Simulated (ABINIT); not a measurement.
Here is an ABINIT 10.8.3 (patched build) calculation.

run.abi

```
ndtset 2

pp_dirpath "./"
pseudos "Ca.GGA_PBE-JTH.xml, F.GGA_PBE-JTH.xml"

acell 3.8622172388 3.8622172388 3.8622172388 Angstrom
rprim
     0.0000000000     0.7071067812     0.7071067812
     0.7071067812     0.0000000000     0.7071067812
     0.7071067812     0.7071067812     0.0000000000
ntypat 2
znucl 20 9
natom 3
typat 1 2 2
xred
     0.0000000000     0.0000000000     0.0000000000
     0.7500000000     0.7500000000     0.7500000000
     0.2500000000     0.2500000000     0.2500000000

ecut 23.0
pawecutdg 45.0

ixc -120135

occopt 3
tsmear 0.00183747

nstep 100

iomode 3
prtwf 0
prteig 0
prtebands 0
enunit 1
prtden1 1

kptopt1 1
ngkpt1 8 8 8
nshiftk1 1
shiftk1 0.0 0.0 0.0
nband1 16
tolvrs1 1.0e-9

iscf2 -2
getden2 1
nband2 20
nbdbuf2 2
tolwfr2 1.0e-12
kptopt2 -9
ndivsm2 5
prteig2 1
prtvol2 -3
kptbounds2
     0.0000000000     0.0000000000     0.0000000000
     0.5000000000     0.0000000000     0.5000000000
     0.5000000000     0.2500000000     0.7500000000
     0.3750000000     0.3750000000     0.7500000000
     0.0000000000     0.0000000000     0.0000000000
     0.5000000000     0.5000000000     0.5000000000
     0.6250000000     0.2500000000     0.6250000000
     0.5000000000     0.2500000000     0.7500000000
     0.5000000000     0.5000000000     0.5000000000
     0.3750000000     0.3750000000     0.7500000000
```

Potentials or basis: JTH PAW PBE v2.0.

The run is started by

```sh
$ abinit run.abi > log 2>&1
```

(1) Predict the band gap on the k mesh.

(2) Predict the band gap along the path.

(3) What does it give for the pressure?

## Answers

(1) 7.34 eV, indirect (least direct gap 7.60 eV).

(2) 7.34 eV, indirect (least direct gap 7.60 eV).

(3) -0.7 GPa.

Caveat: the PAW data sets were made with another functional, which shifts forces and pressure a little.

The AM05 band structure behind this (3 atoms in its input) took 66 s on one thread of Arm Neoverse V1. The host was shared with other jobs, which can slow a run.
